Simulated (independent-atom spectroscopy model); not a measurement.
SrNbNO₂: electron backscattering and penetration

Material: SrNbNO₂, density 5.49 g/cm³ (from a DFT-relaxed cell). Monte Carlo simulation with 6000 electron tracks, free-atom Dirac elastic cross sections and the Joy-Luo stopping power; no straggling, secondaries or channelling.

Beam tilt 45° from the normal.

```csv
beam (keV),backscatter coefficient,mean exit energy / beam energy,depth holding 99 % of tracks (nm),median deposition depth (nm),radius holding 90 % of exits (nm)
3,0.39,0.71,76,21,44
10,0.41,0.73,500,140,310
30,0.41,0.74,3100,870,2000
```

Run: 1.0 s of CPU time on 1 thread of Intel(R) Xeon(R) Processor @ 2.60GHz (shared host), peak memory 0.87 GiB.
